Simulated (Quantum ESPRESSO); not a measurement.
The system is BW.

```
W B
1.0
     1.58091   -4.24112    0.00000
     1.58091    4.24112    0.00000
     0.00000    0.00000    3.09513
W B
2 2
Direct
  0.14461 0.85539 0.25000
  0.85539 0.14461 0.75000
  0.43898 0.56102 0.25000
  0.56102 0.43898 0.75000
```

The cell comes from a database or a generator and needn't be the stable form of this composition.

Base run:

| Property | Result |
| --- | --- |
| Program | Quantum ESPRESSO 7.5 |
| Functional | PBEsol |
| Potentials or basis | GBRV 1.5 PBEsol |
| Cutoff | 762 eV |
| Density cutoff | 6095 eV |
| k mesh | 9 × 9 × 9 |
| Occupations | fermi-dirac, width 0.05 eV |
| Spin | no spin polarisation |
| Hubbard terms | W d U = 8 eV |

Its results: band gap on the k mesh none (metal or under the smearing width); pressure -22.9 GPa; largest force 0.459 eV/Å.

Q: After a change of settings the same cell gave: band gap on the k mesh none (metal or under the smearing width); pressure -15.8 GPa; largest force 0.295 eV/Å. Which change was it?
A. hubbard terms from W d U = 8 eV to W d U = 5 eV
B. hubbard terms from W d U = 8 eV to W d U = 6 eV
C. hubbard terms from W d U = 8 eV to none

A: A.

Caveats: U without spin polarisation on a metal has little footing; the U is typed as a test and isn't derived for this compound.

Wall times with 4 atoms in the input: PBEsol single point, 64 s; PBEsol+U single point (7 runs), 81 to 95 s each. They ran on 2 MPI ranks of Arm Neoverse V2. Launch command of the longest: `OMP_NUM_THREADS=1 mpirun -n 2 pw.x -nk 2 -in pw.in > pw.out`. The times give a sense of scale, and aren't a controlled comparison. The hosts were shared, so the times are rough.
